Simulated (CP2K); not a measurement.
# NbRu: equation of state with PBEsol

Crystal: NbRu.

```
Ru Nb
1.0
     3.00000    0.00000    0.00000
     0.00000    3.00000    0.00000
     0.00000    0.00000    3.38000
Ru Nb
1 1
Direct
  0.50000 0.50000 0.50000
  0.00000 0.00000 0.00000
```

* Program: CP2K 2026.2
* Task: equation of state
* Functional: PBEsol
* Potentials or basis: POTENTIAL_UZH Ru GTH-PBE-q16, Nb GTH-PBE-q13; TZVP-MOLOPT-PBE-GTH basis
* Density cutoff: 6123 eV
* k mesh: 9 × 9 × 8
* Occupations: fermi-dirac, width 0.05 eV
* Spin: no spin polarisation

```yaml
Equilibrium_volume: 15.65 Å³/atom
Bulk_modulus_at_fixed_shape_and_positions: 252 GPa
Pressure_derivative_of_the_bulk_modulus: 4.2
```

Energy against volume, from the lowest point:
```csv
volume (Å³/atom),energy (meV/atom)
14.297,106.80
14.602,61.46
14.906,29.39
15.210,9.30
15.514,0.00
15.818,0.46
16.123,9.73
```

All runs of the series together: 10 min on 1 thread of Arm Neoverse V2, on a shared host.

Caveat: the cell was scaled at fixed shape and fractional positions, which overstates the stiffness of a crystal with free parameters, most of all of layers and chains; the potentials were made for another functional, which shifts forces and pressure; the basis of atomic orbitals isn't converged, which shifts pressures, moduli and gaps.
